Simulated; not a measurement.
Computed with DFT PBE, scalar-relativistic, plane waves, PAW. All cells share a 420 eV cutoff and Γ-centred k meshes spaced at most about 0.3 Å⁻¹ (about 0.25 or finer for metals, 2π included). No spin polarisation in the final relaxations.

These are static total energies at zero pressure.

Two forms of GeP₃ were relaxed alike.

A.

```cif
data_structure
_symmetry_space_group_name_H-M 'P3m1'
_symmetry_Int_Tables_number 156
_cell_length_a 3.4716
_cell_length_b 3.4716
_cell_length_c 7.4064
_cell_angle_alpha 90.000
_cell_angle_beta 90.000
_cell_angle_gamma 120.000
_cell_volume 77.30
loop_
_atom_site_label
_atom_site_type_symbol
_atom_site_symmetry_multiplicity
_atom_site_Wyckoff_symbol
_atom_site_fract_x
_atom_site_fract_y
_atom_site_fract_z
_atom_site_occupancy
Ge1 Ge 1 b 0.33333 0.66667 0.10449 1
P1 P 1 a 0.00000 0.00000 0.26870 1
P2 P 1 c 0.66667 0.33333 0.75731 1
P3 P 1 b 0.33333 0.66667 0.59364 1
```

B.

```cif
data_structure
_symmetry_space_group_name_H-M 'P-3m1'
_symmetry_Int_Tables_number 164
_cell_length_a 3.4736
_cell_length_b 3.4736
_cell_length_c 6.3422
_cell_angle_alpha 90.000
_cell_angle_beta 90.000
_cell_angle_gamma 120.000
_cell_volume 66.27
loop_
_atom_site_label
_atom_site_type_symbol
_atom_site_symmetry_multiplicity
_atom_site_Wyckoff_symbol
_atom_site_fract_x
_atom_site_fract_y
_atom_site_fract_z
_atom_site_occupancy
Ge1 Ge 1 b 0.00000 0.00000 0.50000 1
P1 P 1 a 0.00000 0.00000 0.00000 1
P2 P 2 d 0.33333 0.66667 0.22545 1
```

Question: Which form is favoured at zero pressure, and by what margin per atom?

Answer: A is lower, by 55 meV/atom. A has space group P3m1 (No. 156), 19.3 Å³/atom and no gap on its mesh; B has space group P-3m1 (No. 164), 16.6 Å³/atom and no gap. Counting P atoms around Ge (those within 1.25 times the shortest such distance or 1.15 times the sum of covalent radii; a plus sign parts nearer from farther groups), A has Ge 3 and B has Ge 6+2. A holds P–P nets (shortest 2.34 Å); in B the shortest P–P distance is 2.46 Å, near bonding range too. Even the lower one lies +0.18 eV/atom against the reference forms of the elements (uncorrected), so neither is stable at this level. In A, Ge is surrounded by 3 P at 2.34 Å; around P on its first site lie 3 Ge at 2.34 Å; P on its second site has 3 P at 2.34 Å; 1 more site not described. In B, Ge has 6 P at 2.66 Å, 2 P at 3.17 Å and 6 Ge at 3.47 Å; P on a site of symmetry -3m is surrounded by 6 P at 2.46 Å and 2 Ge at 3.17 Å; P on a site of symmetry 3m has 3 P at 2.46 Å and 3 Ge at 2.66 Å. Both come from invented guesses. A third cell relaxed alike, in R-3m (a cell as deposited in COD), lies 185 meV/atom below the lower of the two.

No dispersion correction is applied, so the spacing and binding between layers, chains or molecules are poorly described (P3m1), and this can change margins and order among such cells. In P3m1, P-3m1 an odd number of electrons in the primitive cell allows no gap without spin; a larger cell or a magnetic state could open one. A magnetic state wasn't ruled out in cells without spin, among them P3m1, P-3m1. Cells relaxed within their symmetry can be saddle points.

Time and hardware: 3 of the runs behind this (PBE cell relaxation; inputs of 4 to 8 atoms) needed 62 s to 3.8 min of wall time each, on one thread of Intel Xeon Platinum 8488C (Sapphire Rapids). Launch command: `dft run input.yaml --threads 1 --pin off --max-ram 2560MiB --backend cpu --events-out ev --progress --plain --runs-dir out`. The hosts were shared with other jobs. The program was a development build.
